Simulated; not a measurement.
A (010) slab of TiSi (Cmmm (No. 65)), 8 planes, outer planes Ti (top) and Si (bottom), with 16 atoms (Ti8Si8) in a surface cell of A = 15.331 Å², as cut from the bulk:

```
CELL_PARAMETERS angstrom
3.62967 0.00000 0.00000
0.00000 4.22372 0.00000
0.00000 0.00000 28.34852
ATOMIC_POSITIONS crystal
Si 0.00000 0.55075 0.26456
Si 0.50000 0.05075 0.26456
Ti 0.00000 0.05075 0.33183
Ti 0.50000 0.55075 0.33183
Si 0.00000 0.55075 0.39910
Si 0.50000 0.05075 0.39910
Ti 0.50000 0.55075 0.46637
Ti 0.00000 0.05075 0.46637
Si 0.00000 0.55075 0.53363
Si 0.50000 0.05075 0.53363
Ti 0.00000 0.05075 0.60090
Ti 0.50000 0.55075 0.60090
Si 0.00000 0.55075 0.66817
Si 0.50000 0.05075 0.66817
Ti 0.50000 0.55075 0.73544
Ti 0.00000 0.05075 0.73544
```

All numbers below come from DFT PBE, scalar-relativistic, plane waves, PAW. Cutoff 420 eV; k points 10×8×1 on the computed 16-atom cell (Γ-centred); Gaussian smearing, width 0.10 eV; no spin polarisation. A dipole correction removes the field between periodic images along c.

Against the same 16 atoms in the bulk, the slab as cut lies 4.821 eV higher and the relaxed slab 4.709 eV higher.

**Question.** Work out the surface energy before and after relaxation.

**Answer.** The slab has two faces, so γ = (E_slab − N·E_bulk)/(2A), the mean of both. As cut: 4.821/(2 × 15.331) = 0.1572 eV/Å², and 1 eV/Å² = 16.02 J/m², so γ = 2.52 J/m². Relaxed: 4.709/(2 × 15.331) = 0.1536 eV/Å² = 2.46 J/m². Relaxation recovers 2 % of the cost of cutting.

**Question.** What is the ideal work of this cut, per area?

**Answer.** Griffith's ideal work is 2γ: 5.04 J/m² if the new faces stay rigid, 4.92 J/m² if they relax. One thickness was run, 8 planes, so γ can still shift with it.

Wall times, where recorded: PBE single point (2 runs, 8 to 16 atoms), 21 to 36 s each on 1 to 2 threads; PBE relaxation (16 atoms), 2 min on 2 threads; PBE cell relaxation (8 atoms), 8.4 min on one thread. They ran on Intel Xeon 6975P-C (Granite Rapids) or Intel Xeon Platinum 8259CL (Skylake/Cascade Lake). This isn't a like-for-like benchmark. The hosts were shared, so the times are rough. The program was a development build.
